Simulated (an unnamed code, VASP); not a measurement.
Given: the input of a run of the unnamed code on YbH3.

input.yaml

```yaml
crystal:
  lattice:
    - [0.0, 2.5697643734, 2.5697643734]
    - [2.5697643734, 0.0, 2.5697643734]
    - [2.5697643734, 2.5697643734, 0.0]
  atoms:
    - { symbol: Yb, position: [0.0, 0.0, 0.0], spin: 1.0 }
    - { symbol: H, position: [0.5, 0.5, 0.5] }
    - { symbol: H, position: [0.25, 0.25, 0.25] }
    - { symbol: H, position: [0.75, 0.75, 0.75] }
hamiltonian:
  xc: pbe
  pseudopotentials: { kind: paw }
magnetization:
  spin_polarized: true
kpoints:
  mp_grid: { grid: [9, 9, 9] }
scf:
  occupations: { method: fermi_dirac, width: 0.05 }
output:
  forces: true
  stress: true
  eigenvalues: true
```

Potentials or basis: unnamed-code PAW.

Command:

```sh
$ dft run input.yaml --threads 2 --pin off --max-ram 5120MiB --backend cpu --events-out ev --progress --plain --runs-dir out
```

Q: Translate it to VASP 6.6.1. Potentials there: VASP PAW PBE potentials, release 64 (Yb, H).

A: As run (the cutoff follows the program's own potentials):

Contents of INCAR:

```
SYSTEM = YbH3
  PREC = Accurate
  ENCUT = 520
  EDIFF = 1E-7
  ISMEAR = -1
  SIGMA = 0.05
  LREAL = .False.
  LASPH = .True.
  NELM = 120
  ALGO = Normal
  ISIF = 2
  LWAVE = .False.
  LCHARG = .False.
  ISPIN = 2
  MAGMOM = 1 0 0 0
  LORBIT = 11
  LMAXMIX = 6
  GGA = PE
  NBANDS = 26
```

File KPOINTS:

```
regular mesh
0
Gamma
  9 9 9
  0 0 0
```

Contents of POSCAR:

```
YbH3
1.0
    0.0000000000      2.5697643734      2.5697643734
    2.5697643734      0.0000000000      2.5697643734
    2.5697643734      2.5697643734      0.0000000000
Yb H
1 3
Direct
    0.0000000000      0.0000000000      0.0000000000
    0.5000000000      0.5000000000      0.5000000000
    0.2500000000      0.2500000000      0.2500000000
    0.7500000000      0.7500000000      0.7500000000
```

Potentials or basis: VASP PAW PBE potentials, release 64 (Yb, H).

The run is started by

```bash
$ cat potpaw_PBE.64/Yb/POTCAR potpaw_PBE.64/H/POTCAR > POTCAR
$ mpirun -np 1 vasp_std > vasp.out
```

Both were run:

|  | VASP | unnamed code | unnamed code less VASP |
| --- | --- | --- | --- |
| gap on the k mesh at the Fermi level (eV) | none | none | - |
| pressure (GPa) | -2.7 | -2.6 | +0.02 |
| net moment per atom (μB) | 0.04 | 0.04 | -0.001 |
| size of the moment on the site where the two differ most (μB) | 0.15 | 0.14 | -0.005 |

Site moments also hang on the region over which each program counts them. A gap of «none» marks a metal or a gap that the smearing closes. The functional is the same, so the differences come from potentials, cutoffs and numerics.

Caveats: spin-orbit coupling is left out, which moves the levels of the heavy elements; without U or exact exchange the f levels are misplaced, which can close gaps and shift moments and volumes. The state reached can hang on the start; a lower one may exist.

Cost of the runs:

- unnamed code: 2.6 s of wall time on 2 threads of an Arm Neoverse V2, started by `dft run input.yaml --threads 2 --pin off --max-ram 5120MiB --backend cpu --events-out ev --progress --plain --runs-dir out`.

Each time is that of a single run on a shared host, so it is rough. A run may also have computed things that aren't shown. The unnamed code was a development build. These times show the scale of the cost.
